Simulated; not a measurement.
Wires are cut from relaxed bulk CdO (P6_3mc, not its usual structure, 16.90 Å³/atom, gap on the mesh 0.00 eV); atoms and period are relaxed, and energies count from that bulk.

These are results of DFT PBE, scalar-relativistic, plane waves, PAW, not measurements.

Cutoff 420 eV, Gaussian smearing of 0.05 eV, energies at zero smearing, symmetry of each start kept, collinear spin where a moment is listed.

| start | atoms | k mesh | excess energy (eV per host atom) | line energy (eV/Å) | period (Å) | gap on the mesh (eV) | size of the moment (μB per cell) | highest filled level or Fermi level under vacuum (eV) |
| --- | --- | --- | --- | --- | --- | --- | --- | --- |
| [001] wire, 12 host atoms a period* | 12 | 1×1×6 | 0.449 | 0.904 | 5.961 | 1.42 | 0.00 | - |
| [001] wire, 14 host atoms a period | 14 | 1×1×6 | 0.457 | 1.040 | 6.148 | 0.87 | 0.00 | 5.50 |

* ends far from its start.

Each run keeps its start's symmetry and one magnetic start, so lower states can exist.

Cost: 2 runs of about 100 core-minutes in all, on Intel Xeon Platinum 8259CL (Skylake/Cascade Lake) (shared hosts).